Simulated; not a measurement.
# SrTl: a single-point run

Wanted: a converged single-point run for SrTl, and a check of what comes out. The structure is shown as the input types it.

Method: DFT, PBE, PAW with the program's default frozen-core files, scalar-relativistic.

## (1) Starting point

It takes space group Pm-3m (No. 221, cubic). The conventional cell has a = 4.059 Å, b = 4.059 Å, c = 4.059 Å, α = 90.00°, β = 90.00°, γ = 90.00°. Sr (site symmetry m-3m) has 8 Tl at 3.51 Å as nearest neighbours. Tl (site symmetry m-3m) is surrounded by 8 Sr at 3.51 Å.

As a file:

```xyz
2
Lattice="4.0587 0.0000 0.0000 0.0000 4.0587 0.0000 0.0000 0.0000 4.0587" Properties=species:S:1:pos:R:3 pbc="T T T"
Sr    0.0000    0.0000    0.0000
Tl    2.0294    2.0294    2.0294
```

## (2) The calculation

Contents of input.yaml:

```yaml
crystal:
  lattice:
    - [4.0587027649, 0.0, 0.0]
    - [0.0, 4.0587027649, 0.0]
    - [0.0, 0.0, 4.0587027649]
  atoms:
    - { symbol: Sr, position: [0.0, 0.0, 0.0] }
    - { symbol: Tl, position: [0.5, 0.5, 0.5] }
kpoints:
  mp_grid: { grid: [8, 8, 8] }
scf:
  occupations: { method: fermi_dirac, width: 0.05 }
  max_iter: 60
hamiltonian:
  xc: pbe
  pseudopotentials: { kind: paw }
output:
  forces: true
  stress: true
  eigenvalues: true
  efg: { contact_densities: true }
basis:
  ecutwfc: "120 eV"
```

Run with:

```bash
> dft run input.yaml --threads 1 --pin off --max-ram 2048MiB --backend cpu --events-out ev --progress --plain --runs-dir out
```

Q: Will this input give a usable result? If not, why, and what should change?

The program finished normally, with warnings (cutoff below recommended, efg cores unanswered, gradients without spin orbit). Its log warns: «basis.ecutwfc = 120 eV is below the records' recommended 420 eV ...»

In the input, basis.ecutwfc is 120 eV. The basis cutoff is far too low: the plane waves can't represent the orbitals near the cores. The potentials' recommended cutoff is 420 eV.

To check: delete basis.ecutwfc (the default then holds).

Of two timed runs behind this (inputs of 2 atoms), the shorter took 4.6 s of wall time and the longer 6.8 s, on one thread of Intel Xeon Platinum 8175M (Skylake/Cascade Lake). The hosts were shared, and the program was a development build.
